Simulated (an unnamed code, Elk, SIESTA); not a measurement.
MgSe: programs and potentials compared

```
Se Mg
1.0
     4.22147    0.00000    0.00000
    -2.11073    3.65590    0.00000
     0.00000    0.00000    6.81672
Se Mg
2 2
Direct
  0.33333 0.66667 0.37669
  0.66667 0.33333 0.87669
  0.33333 0.66667 0.99831
  0.66667 0.33333 0.49831
```

The cell comes from a database or a generator and needn't be the stable form of this composition.

Alike in all runs: task band structure; functional LDA; k mesh 7 × 7 × 4; occupations fermi-dirac, width 0.05 eV; no spin polarisation; no spin-orbit coupling. LDA stands for any of its common fits. Pressure is positive in compression and, in plane waves, holds the error of the finite cutoff. Gaps are the smaller of the mesh's and the band path's.

```tsv
program and potentials	plane-wave cutoff (eV)	notes	band gap (eV)	pressure (GPa)
SIESTA, files PseudoDojo sr-lda-0.4.1-standard, DZP (energy shift 0.003 Ry; two zetas on semicore shells)	-	atomic basis	2.41	-0.69
unnamed code, all-electron LAPW, scalar-relativistic	-	-	2.39	-1.78
Elk, all-electron APW+lo	-	-	?	-
```

Question: Estimate from the other rows what the run with Elk, all-electron APW+lo gave.

Answer: Band gap 2.40 eV. The other rows, which needn't bracket it: band gap 2.39 to 2.41; pressure -1.78 to -0.69.

Wall-clock times with 4 atoms in the input: LDA band structure in the unnamed code, 18 s on 2 threads of Arm Neoverse V2. The hosts were shared, and the unnamed code was a development build.
